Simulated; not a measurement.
# CrN: convergence with k mesh

Input of the first run (k mesh 4 × 4 × 3); the others differ in this setting and in those tied to it:

File input.yaml:

```yaml
crystal:
  lattice:
    - [2.6717856673, 0.0, 0.0]
    - [-1.3358928337, 2.3138342614, 0.0]
    - [0.0, 0.0, 2.57894308]
  atoms:
    - { symbol: Cr, position: [0.67117, 0.334628, 0.500601], spin: 3.0 }
    - { symbol: "N", position: [0.331342, 0.686713, 0.013401] }
hamiltonian:
  xc: r2scan
  pseudopotentials: { kind: paw, level: accurate }
magnetization:
  spin_polarized: true
kpoints:
  mp_grid: { grid: [4, 4, 3] }
scf:
  occupations: { method: methfessel_paxton, width: 0.1 }
output:
  forces: true
  stress: true
  eigenvalues: true
```

Potentials or basis: built-in PAW earlier set.

Launch:

```sh
$ dft run input.yaml --threads 2 --pin off --max-ram 5632MiB --backend cpu --events-out ev --progress --plain --runs-dir out
```

The cell isn't the ideal one: atoms moved at random, drawn with an rms of 0.05 Å.

The cell comes from a database or a generator and needn't be the stable form of this composition.

Hardware: 2 threads of Arm Neoverse V2, on a shared host.

```
      k mesh  energy less the tightest run, at zero smearing (meV/atom)  pressure (GPa)  largest force (eV/Å)  absolute moment (μB)  SCF cycles  CPU time (s)  peak memory (GiB)
   4 × 4 × 3                                                       2.22           -0.93                 1.053                  0.15          32            51               0.47
   4 × 4 × 4                                                     -21.50           -1.88                 1.034                  0.16          17            30               0.49
   5 × 5 × 5                                                     -14.83           -1.68                 1.020                  0.00          33           160               0.65
   7 × 7 × 6                                                      -2.36           -1.05                 0.923                  0.25          20           140                0.7
   8 × 8 × 7                                                       1.65           -0.94                 0.934                  0.23          30           390                1.3
 10 × 10 × 9                                                       0.00           -0.17                 0.915                  0.45          30           750                2.2
13 × 13 × 12                                      timed out after 440 s               -                     -                     -           -             -                  -
```

Not settled before the last step: the energy (to 1 meV/atom), the pressure (to 0.1 GPa), the largest force (to 0.005 eV/Å), the absolute moment (to 0.02 μB). Meshes of other sizes hit other points, so gaps and Fermi surfaces needn't settle smoothly. The tightest run that finished is the yardstick and may itself not be fully converged.

Caveat, for the tightest run too: the magnetic or orbital state may not be the lowest; the PAW data sets come from PBE, with cores solved anew for the run's functional, which leaves a small shift of forces and pressure.
